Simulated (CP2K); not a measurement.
# SiRu under changes of volume

One of the cells (12.399 Å³/atom); the others are scaled copies at fixed shape and fractional positions:

```
CELL_PARAMETERS angstrom
2.91612 0.00000 0.00000
0.00000 2.91612 0.00000
0.00000 0.00000 2.91612
ATOMIC_POSITIONS crystal
Ru 0.00000 0.00000 0.00000
Si 0.50000 0.50000 0.50000
```

The cell comes from a database or a generator and needn't be the stable form of this composition.

- Program: CP2K 2026.2
- Functional: LDA
- Potentials or basis: GTH_POTENTIALS Ru GTH-PADE-q16, Si GTH-PADE-q4; TZVP-MOLOPT-PBE-GTH basis
- Density cutoff: 6123 eV
- k mesh: 9 × 9 × 9
- Occupations: fermi-dirac, width 0.1 eV
- Spin: no spin polarisation

| volume (Å³/atom) | energy over the lowest point (meV/atom) | pressure (GPa) |
| --- | --- | --- |
| 11.655 | 21.28 | 14.0 |
| 11.903 | 5.32 | 6.7 |
| 12.151 | 0.00 | 0.3 |
| 12.399 | 4.22 | -5.5 |
| 12.647 | 17.01 | -10.7 |
| 12.895 | 37.41 | -15.3 |
| 13.143 | ? | ? |

What does the run at 13.143 Å³/atom give?

Energy over the lowest point 64.57 meV/atom; pressure -19.4 GPa.

Worked out: A Birch-Murnaghan fit of order 3 (a polynomial in V^(-2/3)) to the other rows has its minimum at 12.16 Å³/atom with B0 = V·E''(V) = 301 GPa and B' = 4.4. It gives 64.68 meV/atom at 13.143 Å³/atom, against the run's 64.57, and -dE/dV = -19.7 GPa, against -19.4.

Energies are extrapolated to zero smearing.

Caveats: the basis of atomic orbitals isn't converged, which shifts pressures, moduli and gaps.

Run times: 7 timed runs behind this (LDA single point; inputs of 2 atoms) took 60 to 79 s of wall time each (median 71 s), on one thread of Arm Neoverse V1. Launch command: `OMP_NUM_THREADS=1 cp2k.psmp -i siru_eos.inp -o siru_eos.out`. The hosts were shared with other jobs, which can slow a run.
